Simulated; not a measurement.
## TiAl₃: energy along a strain

TiAl₃, Pm-3m, a = 3.948 Å. This isn't the usual stable structure of the compound. The program: PBEsol, PAW, 420 eV, Γ-centred 12×12×12 mesh on 4 atoms, Gaussian smearing 0.15 eV; no spin polarisation. Cell vectors (Å): 3.948 0.000 0.000; 0.000 3.948 0.000; 0.000 0.000 3.948. The cell is strained by x per cent times the pattern (0 0 0 0 1 0) in the order xx yy zz yz xz xy (engineering shears), with fractional coordinates held. y is the free energy over the start, V0 = 15.388 Å³/atom. Symmetry makes y even in x. Points with a strain past 8.5 % were computed too (4) and aren't used here.

```
x (%) y (meV/atom)
-7.50         22.40
 0.00          0.00
 1.87             ?
 3.75          5.53
 5.62         12.50
```

Question: Fit y = c2 x² + c4 x⁴ to the other rows, get the stiffness along the pattern, and predict the missing energy.

Answer: Least squares on the rows shown. y = 0.39222 x² + 0.00010710 x⁴. The clamped-ion stiffness p·C·p = 2 × 3.922 eV × 160.2 / 15.388 Å³ = 82 GPa, which is C55 in these axes (C44 of the cubic crystal). At x = 1.87 the fit asked for gives 1.37 meV/atom. The run gave 1.37 meV/atom, the same to the digits shown.

Cost: 9 runs of about 0.99 core-minutes in all, on Intel Xeon 6975P-C (Granite Rapids) (shared hosts).